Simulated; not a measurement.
## Zone-centre modes in GaN

Theory: DFT PBE, scalar-relativistic, plane waves, PAW. Settings: plane waves to 420 eV, k-mesh 10×10×10 (Γ-centred), Gaussian smearing 0.05 eV. No spin polarisation.

The starting cell (relaxed at this level; this zinc-blende form isn't the usual structure):

```
CELL_PARAMETERS angstrom
0.00000 2.27424 2.27424
2.27424 0.00000 2.27424
2.27424 2.27424 0.00000
ATOMIC_POSITIONS crystal
Ga 0.00000 0.00000 0.00000
N 0.75000 0.75000 0.75000
```

Harmonic modes by finite displacements of 0.02 Å, without the LO–TO term.

Task: At this geometry, is the structure stable against these modes?

Result: Yes: no mode is imaginary beyond 10 cm⁻¹, and only the three translations lie near zero.

Task: List the wavenumbers in cm⁻¹.

Result: 0, 0, 0, 516, 516, 516.

Cost: 1 run of about 0.18 core-minutes, on Arm Neoverse V2 (shared hosts).